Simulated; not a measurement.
**InP3: random displacements**

Aim: for InP3, compute energies and forces of randomly disturbed cells.

Computed with an electronic-structure code (DFT r2SCAN, scalar-relativistic, plane waves, PAW, unless a step's input says otherwise).

2 further runs of the same task are left out: 2 set aside as unsound or not needed.

## (1) Starting point

The structure is trigonal, space group R-3m (No. 166). Conventional cell: a = 7.483 Å, b = 7.483 Å, c = 10.108 Å, α = 90.00°, β = 90.00°, γ = 120.00°. Around In (site symmetry 3m) lie 6 P at 2.66 to 2.92 Å. P (site symmetry m) is surrounded by 2 P at 2.21 Å and 2 In at 2.66 to 2.92 Å.

As a file:

```cif
data_structure
_symmetry_space_group_name_H-M 'R-3m:H'
_symmetry_Int_Tables_number 166
_cell_length_a 7.4830
_cell_length_b 7.4830
_cell_length_c 10.1078
_cell_angle_alpha 90.000
_cell_angle_beta 90.000
_cell_angle_gamma 120.000
_cell_volume 490.16
loop_
_atom_site_label
_atom_site_type_symbol
_atom_site_symmetry_multiplicity
_atom_site_Wyckoff_symbol
_atom_site_fract_x
_atom_site_fract_y
_atom_site_fract_z
_atom_site_occupancy
In1 In 6 c 0.33333 0.66667 0.93692 1
P1 P 18 h 0.51786 0.48214 0.28043 1
```

It is the result of an earlier relaxation at this level (volume 20.42 Å³/atom; gap on the mesh: none (metal)).

## (2) The reference cell

The reference gives a free energy of -15779.7876 eV, pressure -0.01 GPa, largest force 0.010 eV/Å and gap on the mesh none (metal). It was computed beforehand with the settings of the runs below.

## (3) The scan: random displacements

All atoms are moved at random with no net shift, in some cells together with a random strain.

## (4) Point rms move = 0.163 Å

File input.yaml:

```yaml
crystal:
  lattice:
    - [3.9439349708, 2.4132094951, 3.4820291196]
    - [-3.7458102635, 2.0591021254, 3.489046574]
    - [-0.2076036242, -4.4199476688, 3.4519653282]
  atoms:
    - { symbol: In, position: [0.2565449702, 0.242488309, 0.2552083184] }
    - { symbol: In, position: [0.752808332, 0.7234421433, 0.7166065643] }
    - { symbol: P, position: [0.7795271179, 0.260877751, 0.7908629374] }
    - { symbol: P, position: [0.7812530652, 0.8073587015, 0.2213366695] }
    - { symbol: P, position: [0.2349350603, 0.833887239, 0.8109283083] }
    - { symbol: P, position: [0.2125494199, 0.7421957211, 0.2233891656] }
    - { symbol: P, position: [0.7752270947, 0.1986722219, 0.2267847298] }
    - { symbol: P, position: [0.2071549398, 0.1910779132, 0.7548833068] }
basis:
  ecutwfc: 500
kpoints:
  mp_grid: { grid: [6, 6, 6] }
hamiltonian:
  xc: r2scan
scf:
  occupations: { method: gaussian, width: 0.15 }
output:
  forces: true
  stress: true
  eigenvalues: true
```

Command:

```sh
$ dft run input.yaml --threads 2 --pin off --max-ram 5120MiB --backend cpu --events-out ev --progress --plain --runs-dir out
```

The log of the run, shortened:

```text
Warning: RAYON_NUM_THREADS=2 ignored (pool sized by the plan → 2); use --threads N
[...]
Pseudopotentials: kind: paw
Pseudopotential: In, paw, valence charge 13, recommended cutoff 500 eV (meta_gga), In.paw
Pseudopotential: P, paw, valence charge 5, recommended cutoff 500 eV (meta_gga), P.paw
Functional definition: r2SCAN
[...]
Crystal: 8 atoms, lattice volume = 177.448 Å³
Basis set: ecut = 500 eV, 4499 PW (Γ), exchange–correlation on 180×180×180 points (64 copies of the dense FFT grid, shifted against one another)
Bands: 36, of which v1, the nominal top of the filled ones, is band 28 counted from 1 (27 counted from 0)
Symmetry: 1 space group operations
Space group: P1 (ITA 1), of the structure as read, at distance tolerance 5.6e-5 Å
k-points: 112 of 216 (time reversal used)
[...]
SCF iter   1: F=—  HF=-15777.966888 eV  |F-HF|=—  |Δ(HF+E_count)|=         —  Δρ=6.91e-3  dr2=6.35e-2  dr2_τ=4.83e-2  ethr=1.77e-3  ⟨swp⟩=9.3  Hψ=22429  notcnv=0
[...]
SCF iter   8: F=-15778.017273 eV  HF=-15778.017273 eV  |F-HF|=1.11e-8  |Δ(HF+E_count)|=   1.82e-8  Δρ=2.60e-6  dr2=2.65e-8  dr2_τ=1.97e-9  ethr=1.79e-10  ⟨swp⟩=13.1  Hψ=21736  notcnv=0
[...]
SCF converged after 8 iterations
Free energy (F): -15778.017273 eV
[...]
E sigma→0 (E₀):  -15778.011011 eV
Entropy (-TS):   -0.012523 eV (-1.565 meV/atom)
Fermi energy:    7.056688 eV
[...]
--- Forces (eV/Å), atoms counted from 1 ---
  atom   1  In     0.02170327     0.12082198     0.63490131
  atom   2  In    -0.66466835     0.29264664     0.14983864
  atom   3  P      1.26090257    -0.68720345     1.05905246
  atom   4  P      1.29198365    -0.26890113     1.32226264
  atom   5  P      3.51748335    -2.30143455    -1.84509045
  atom   6  P     -0.90887386     0.35185300    -1.32839636
  atom   7  P     -0.76023169     1.15637491    -1.45344014
  atom   8  P     -3.75828798     1.33584596     1.46087157
[...]
--- Stress (GPa, compression-positive) ---
       -0.531843      -6.711373      -6.530758
       -6.711373      -4.110492       2.850973
       -6.530758       2.850973      -4.406342
  P = ⅓ Tr σ = -3.0162 GPa (-30.162 kbar)
--- Band table (eV; the first three rows and the last of 112) ---
[...]
```

Run time: 43 s. Hardware: 2 threads of Oxide Virtual Turin-like (Zen 5), shared host; peak memory 1.2 GiB.

## (5) Point rms move = 0.139 Å

File input.yaml:

```yaml
crystal:
  lattice:
    - [3.7286242347, 2.0771904283, 3.3803118114]
    - [-3.8066711009, 2.1947877876, 3.3915854397]
    - [0.0628188675, -4.3248556497, 3.419850357]
  atoms:
    - { symbol: In, position: [0.3042537074, 0.2682174559, 0.2821803938] }
    - { symbol: In, position: [0.7316977505, 0.7058010997, 0.7232495603] }
    - { symbol: P, position: [0.7642164323, 0.2702992316, 0.7972902053] }
    - { symbol: P, position: [0.7880218177, 0.7846508992, 0.2521669998] }
    - { symbol: P, position: [0.245943074, 0.7807662362, 0.7878210697] }
    - { symbol: P, position: [0.2072031163, 0.7641413308, 0.1862625532] }
    - { symbol: P, position: [0.7562566364, 0.2134475134, 0.2068959699] }
    - { symbol: P, position: [0.2024074655, 0.2126762333, 0.7641332481] }
basis:
  ecutwfc: 500
kpoints:
  mp_grid: { grid: [6, 6, 6] }
hamiltonian:
  xc: r2scan
scf:
  occupations: { method: gaussian, width: 0.15 }
output:
  forces: true
  stress: true
  eigenvalues: true
```

Command:

```sh
$ dft run input.yaml --threads 2 --pin off --max-ram 5120MiB --backend cpu --events-out ev --progress --plain --runs-dir out
```

The log of the run, shortened:

```text
Warning: RAYON_NUM_THREADS=2 ignored (pool sized by the plan → 2); use --threads N
[...]
[... 4 set-up lines as earlier in the session ...]
[...]
Crystal: 8 atoms, lattice volume = 165.347 Å³
Basis set: ecut = 500 eV, 4175 PW (Γ), exchange–correlation on 160×180×180 points (64 copies of the dense FFT grid, shifted against one another)
Bands: 36, of which v1, the nominal top of the filled ones, is band 28 counted from 1 (27 counted from 0)
[... 1 set-up line as earlier in the session ...]
Space group: P1 (ITA 1), of the structure as read, at distance tolerance 5.5e-5 Å
k-points: 112 of 216 (time reversal used)
[...]
SCF converged after 7 iterations
Free energy (F): -15778.904809 eV
[...]
E sigma→0 (E₀):  -15778.899115 eV
Entropy (-TS):   -0.011387 eV (-1.423 meV/atom)
Fermi energy:    7.812768 eV
[...]
--- Forces (eV/Å), atoms counted from 1 ---
  atom   1  In    -1.20493887    -0.53372282    -0.47341696
  atom   2  In    -1.02212251     0.56887044     0.93624261
  atom   3  P      2.73346477    -0.92333714     0.12065297
  atom   4  P     -0.36025559     1.43659640     0.83573488
  atom   5  P     -1.38179642     0.30460303     0.82245437
  atom   6  P      0.02721532    -0.85854677    -0.46294632
  atom   7  P      1.17058881     0.28048481    -0.40367019
  atom   8  P      0.03784758    -0.27495327    -1.37504227
[...]
--- Stress (GPa, compression-positive) ---
       -2.687537       1.754206       0.413556
        1.754206      -0.471844      -0.063208
        0.413556      -0.063207      -3.008305
  P = ⅓ Tr σ = -2.0559 GPa (-20.559 kbar)
--- Band table (eV; the first three rows and the last of 112) ---
[...]
```

It took 45 s on 2 threads of Oxide Virtual Turin-like (Zen 5), shared host; peak memory 1.1 GiB.

## (6) Point rms move = 0.042 Å

File input.yaml:

```yaml
crystal:
  lattice:
    - [3.7603037545, 2.1537759804, 3.3708323157]
    - [-3.7934278561, 2.1254493168, 3.4257773864]
    - [-0.0410936611, -4.3265666367, 3.4286571822]
  atoms:
    - { symbol: In, position: [0.2708017311, 0.2715716045, 0.27282721] }
    - { symbol: In, position: [0.7222261247, 0.729866336, 0.7297454957] }
    - { symbol: P, position: [0.8072793737, 0.2369178098, 0.8011938315] }
    - { symbol: P, position: [0.7928050288, 0.7961089635, 0.2414631624] }
    - { symbol: P, position: [0.2432725178, 0.8035386298, 0.7980386669] }
    - { symbol: P, position: [0.2013036096, 0.7641229358, 0.1956677682] }
    - { symbol: P, position: [0.7540435114, 0.2003368806, 0.204997215] }
    - { symbol: P, position: [0.2082681029, 0.19753684, 0.7560666504] }
basis:
  ecutwfc: 500
kpoints:
  mp_grid: { grid: [6, 6, 6] }
hamiltonian:
  xc: r2scan
scf:
  occupations: { method: gaussian, width: 0.15 }
output:
  forces: true
  stress: true
  eigenvalues: true
```

Command:

```sh
$ dft run input.yaml --threads 2 --pin off --max-ram 5120MiB --backend cpu --events-out ev --progress --plain --runs-dir out
```

The log of the run, shortened:

```text
Warning: RAYON_NUM_THREADS=2 ignored (pool sized by the plan → 2); use --threads N
[...]
[... 4 set-up lines as earlier in the session ...]
[...]
Crystal: 8 atoms, lattice volume = 166.466 Å³
Basis set: ecut = 500 eV, 4195 PW (Γ), exchange–correlation on 180×180×180 points (64 copies of the dense FFT grid, shifted against one another)
Bands: 36, of which v1, the nominal top of the filled ones, is band 28 counted from 1 (27 counted from 0)
[... 2 set-up lines as earlier in the session ...]
k-points: 112 of 216 (time reversal used)
[...]
SCF converged after 7 iterations
Free energy (F): -15779.709670 eV
[...]
E sigma→0 (E₀):  -15779.703584 eV
Entropy (-TS):   -0.012171 eV (-1.521 meV/atom)
Fermi energy:    7.701151 eV
[...]
--- Forces (eV/Å), atoms counted from 1 ---
  atom   1  In    -0.18084534     0.08900349     0.02463843
  atom   2  In     0.30099904     0.07100453    -0.03195441
  atom   3  P     -0.49054837     0.02066731     0.11825725
  atom   4  P      0.05322897     0.01569703     0.43527827
  atom   5  P      0.22669519    -0.05794747    -0.23845622
  atom   6  P      0.11559871    -0.54593470    -0.24094918
  atom   7  P      0.30488488     0.17752829    -0.24482982
  atom   8  P     -0.33000469     0.22997829     0.17801924
[...]
--- Stress (GPa, compression-positive) ---
       -1.009010      -0.512384       0.967247
       -0.512384      -0.125632      -0.037522
        0.967247      -0.037522      -1.452630
  P = ⅓ Tr σ = -0.8624 GPa (-8.624 kbar)
--- Band table (eV; the first three rows and the last of 112) ---
[...]
```

Wall time 45 s (2 threads of Oxide Virtual Turin-like (Zen 5), shared host); peak memory 1.1 GiB.

## (7) At rms move = 0.078 Å

File input.yaml:

```yaml
crystal:
  lattice:
    - [3.7414989627, 2.1601554333, 3.369251977]
    - [-3.7414989627, 2.1601554333, 3.369251977]
    - [0.0, -4.3203108666, 3.369251977]
  atoms:
    - { symbol: In, position: [0.2669628056, 0.2725355049, 0.2683510374] }
    - { symbol: In, position: [0.7333946837, 0.7339980214, 0.7310469384] }
    - { symbol: P, position: [0.8108263845, 0.2278120893, 0.8121468675] }
    - { symbol: P, position: [0.7877753807, 0.7998788211, 0.2323121738] }
    - { symbol: P, position: [0.2485356555, 0.7950644375, 0.7932474563] }
    - { symbol: P, position: [0.2067751219, 0.7621335442, 0.1886112861] }
    - { symbol: P, position: [0.7530069349, 0.2050723272, 0.2195197197] }
    - { symbol: P, position: [0.1927230332, 0.2035052545, 0.7547645209] }
basis:
  ecutwfc: 500
kpoints:
  mp_grid: { grid: [6, 6, 6] }
hamiltonian:
  xc: r2scan
scf:
  occupations: { method: gaussian, width: 0.15 }
output:
  forces: true
  stress: true
  eigenvalues: true
```

Command:

```sh
$ dft run input.yaml --threads 2 --pin off --max-ram 5120MiB --backend cpu --events-out ev --progress --plain --runs-dir out
```

The log of the run, shortened:

```text
[...]
SCF converged after 8 iterations
Free energy (F): -15779.550349 eV
[...]
E sigma→0 (E₀):  -15779.545342 eV
Entropy (-TS):   -0.010014 eV (-1.252 meV/atom)
Fermi energy:    8.003835 eV
[...]
--- Forces (eV/Å), atoms counted from 1 ---
  atom   1  In    -0.09194083     0.04560742     0.08482741
  atom   2  In     0.28299775     0.08338323    -0.43093925
  atom   3  P     -1.72639284    -0.17705791    -0.38203664
  atom   4  P      0.47441871    -0.32083711     0.90091619
  atom   5  P     -0.09032206     0.40345000    -0.06901709
  atom   6  P     -0.27675689    -0.77661686    -0.26257429
  atom   7  P      0.25222851     0.26370298    -0.46637573
  atom   8  P      1.17576660     0.47838824     0.62520706
[...]
--- Stress (GPa, compression-positive) ---
        0.818246       0.306578       1.961158
        0.306578       1.062388       0.012397
        1.961158       0.012397      -0.184117
  P = ⅓ Tr σ = 0.5655 GPa (5.655 kbar)
--- Band table (eV; the first three rows and the last of 112) ---
[...]
```

Wall time 63 s (2 threads of Oxide Virtual Turin-like (Zen 5), shared host); peak memory 1.1 GiB.

## (8) All points together

All points in order; energies are free energies above the reference cell:

```csv
rms move (Å),ΔE (meV/atom),largest force (eV/Å),shortest distance (Å),pressure (GPa)
0.000,0.0,0.01,2.21,0.0
0.042,9.7,0.61,2.17,-0.9
0.078,29.7,1.78,2.09,0.6
0.139,110.3,2.89,2.18,-2.1
0.163,221.3,4.59,1.95,-3.0
```

## (9) Outcome

| quantity | value |
| --- | --- |
| costliest cell | 221.3 meV/atom at an rms move of 0.163 Å |

The cost runs from 9.7 to 221.3 meV/atom. Energy over the square of the rms move lies between 4.9 and 8.4 eV/Å² per atom; a harmonic solid under isotropic random moves would keep it roughly constant, while strain and close contacts change it.
